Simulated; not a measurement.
## SeO2: gradients before and after relaxing the atoms

Start: an entry of the Crystallography Open Database (COD), atoms as given.

Space group Pmc2_1 (No. 26); a = 5.0710, b = 4.4832, c = 14.9672 Å.

| site | Wyckoff | site symmetry | x | y | z |
| --- | --- | --- | --- | --- | --- |
| Se1 | 2b | m.. | 0.5000 | 0.0270 | 0.0000 |
| Se3 | 2b | m.. | 0.5000 | 0.5110 | 0.2492 |
| Se5 | 2a | m.. | 0.0000 | 0.1070 | 0.6894 |
| Se7 | 2a | m.. | 0.0000 | 0.3440 | 0.4369 |
| O9 | 2b | m.. | 0.5000 | 0.6170 | 0.4860 |
| O11 | 4c | 1 | 0.2540 | 0.6240 | 0.1760 |
| O15 | 2a | m.. | 0.0000 | 0.4760 | 0.3370 |
| O17 | 2a | m.. | 0.0000 | 0.0270 | 0.0900 |
| O19 | 4c | 1 | 0.2480 | 0.0610 | 0.4190 |
| O23 | 2b | m.. | 0.5000 | 0.1660 | 0.2250 |

One atom of each set is listed.

The numbers come from a DFT calculation (PBE, plane waves and PAW, scalar-relativistic, 420 eV cutoff, Γ-centred 5×5×2 k-points, Fermi–Dirac smearing 0.02 eV).

The largest force at the start is 3.6 eV/Å. Relaxing the ions at fixed cell moves them by 0.089 Å at most (atom 11, O) and 0.059 Å rms. End positions:

Se1 (0.5000, 0.0392, 0.0036)
Se3 (0.5000, 0.5108, 0.2516)
Se5 (0.0000, 0.0982, 0.6906)
Se7 (0.0000, 0.3415, 0.4387)
O9 (0.5000, 0.5999, 0.4853)
O11 (0.2499, 0.6182, 0.1705)
O15 (0.0000, 0.4748, 0.3362)
O17 (0.0000, 0.0390, 0.0886)
O19 (0.2510, 0.0581, 0.4202)
O23 (0.5000, 0.1532, 0.2275)

```tsv
site	moved (Å)	first shell before	first shell after	V_zz before (10²¹ V/m²)	η before
Se1	0.077	3 O at 1.61–1.81 Å	3 O at 1.64–1.83 Å	-38.5	0.24
Se3	0.035	3 O at 1.59–1.74 Å	3 O at 1.64–1.82 Å	-41.6	0.26
Se5	0.043	3 O at 1.60–1.78 Å	3 O at 1.65–1.82 Å	-40.6	0.23
Se7	0.029	3 O at 1.61–1.81 Å	3 O at 1.65–1.82 Å	-38.6	0.23
O9	0.077	1 Se at 1.61 Å	1 Se at 1.64 Å	12.91	0.29
O11	0.089	2 Se at 1.74–1.78 Å, angle 130°	2 Se at 1.82 Å, angle 124°	15.05	0.60
O15	0.013	1 Se at 1.61 Å	1 Se at 1.65 Å	12.68	0.33
O17	0.058	1 Se at 1.60 Å	1 Se at 1.65 Å	12.50	0.20
O19	0.027	2 Se at 1.81 Å, angle 123°	2 Se at 1.82–1.83 Å, angle 123°	13.86	0.94
O23	0.069	1 Se at 1.59 Å	1 Se at 1.64 Å	12.42	0.28
```

(1) What are V_zz and η after the relaxation?

Answers

(1) 

| site | V_zz after | η after | change of V_zz |
| --- | --- | --- | --- |
| Se1 | -36.3 | 0.24 | +2.12 |
| Se3 | -36.5 | 0.25 | +5.08 |
| Se5 | -36.8 | 0.23 | +3.77 |
| Se7 | -36.2 | 0.25 | +2.41 |
| O9 | 13.47 | 0.31 | +0.56 |
| O11 | 14.34 | 0.96 | -0.71 |
| O15 | 13.56 | 0.33 | +0.88 |
| O17 | 13.59 | 0.25 | +1.09 |
| O19 | 14.20 | 0.98 | +0.34 |
| O23 | 13.75 | 0.31 | +1.33 |

The largest change of V_zz is on Se3, from -41.6 to -36.5. In per cent, |V_zz| changes by -12 to -6 on Se, -5 to +11 on O (all sites that start above 0.5). Where |V_zz| stays above 0.1, η moves most on O11, from 0.60 to 0.96. Forces this large mark an entry whose positions are poorly determined or wrongly transcribed.

The database entry as given showed forces above 3 eV/Å or a pressure above 30 GPa, though relaxing it moves no atom far.

Time and hardware: of two timed runs behind this (inputs of 24 atoms), the shorter took 2.5 min of wall time and the longer 8.7 min, on one thread of Arm Neoverse V2. Launch command: `dft run input.yaml --threads 1 --pin off --max-ram 3072MiB --backend cpu --events-out ev --progress --plain --runs-dir out`. The hosts were shared, and the program was a development build.
